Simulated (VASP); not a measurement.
# TaS: relaxation of cell and atoms with PBEsol+D3(BJ)

Crystal: TaS.

```
CELL_PARAMETERS angstrom
3.28089 0.00000 0.00000
-1.64044 2.84133 0.00000
0.00000 0.00000 3.33271
ATOMIC_POSITIONS crystal
Ta 0.66667 0.33333 0.00000
S 0.00000 0.00000 0.50000
```

The cell comes from a database or a generator and needn't be the stable form of this composition.

```json
{"Program": "VASP 6.6.1", "Task": "relaxation of cell and atoms", "Functional": "PBEsol", "Dispersion": "D3(BJ)", "Potentials or basis": "VASP PAW PBE potentials, release 64 (Ta_pv, S)", "Cutoff": "600 eV", "k mesh": "9 × 9 × 8", "Occupations": "fermi-dirac, width 0.05 eV", "Spin": "no spin polarisation", "Further INCAR settings": "ALGO = Normal; EDIFF = 1e-06; IBRION = 2; EDIFFG = -0.005; NSW = 60; ISIF = 3"}
```

```
Relaxed volume                         : 14.61 Å³/atom
Relaxed cell                           : a = 3.207 Å, b = 3.207 Å, c = 3.282 Å, α = 90.00°, β = 90.00°, γ = 120.00°
Space group after relaxing (to 0.05 Å) : P-6m2 (No. 187)
Energy gained by relaxing              : 37.4 meV/atom
Ionic steps                            : 10
Pressure after relaxing                : 0.0 GPa
Band gap on the k mesh                 : none (metal or under the smearing width)
Dispersion energy per atom             : -0.587 eV
```

The path:
```tsv
step	energy change (eV)	largest force (eV/Å)	pressure (GPa)	volume (Å³)
1	0.0000	0.0000	-12.31	31.07
2	0.2514	0.0000	35.71	26.00
3	-0.0738	0.0000	-0.55	29.32
4	-0.0739	0.0000	-0.14	29.26
5	-0.0739	0.0000	0.16	29.22
6	-0.0747	0.0000	0.22	29.20
7	-0.0747	0.0000	0.22	29.20
8	-0.0747	0.0000	0.22	29.20
9	-0.0747	0.0000	-0.39	29.27
10	-0.0748	0.0000	-0.03	29.22
```

Final structure:
```
Ta S
1.0
     3.20662    0.00000    0.00000
    -1.60331    2.77701    0.00000
     0.00000    0.00000    3.28174
Ta S
1 1
Direct
  0.66667 0.33333 0.00000
  0.00000 0.00000 0.50000
```

Levels at points of the mesh, in eV from the Fermi level:
```
           k point  band 5  band 6  band 7  band 8  band 9  band 10  band 11  band 12
(0.00, 0.00, 0.00)   -5.03   -5.03   -4.92   -4.52    1.06     1.06     1.85     2.21
(0.00, 0.00, 0.50)  -10.48   -4.48   -4.48   -1.58   -1.58     0.97     1.06     1.06
```

Wall time 2 min on 1 thread of Intel(R) Xeon(R) Platinum 8488C (Sapphire Rapids), on a shared host, peak memory 0.2 GiB.

Caveat: the PAW data sets were made with another functional, which shifts forces and pressure a little; pairwise dispersion overbinds metals, which lowers pressure and volume. The run has no spin-orbit coupling, so splittings on Ta are missing.
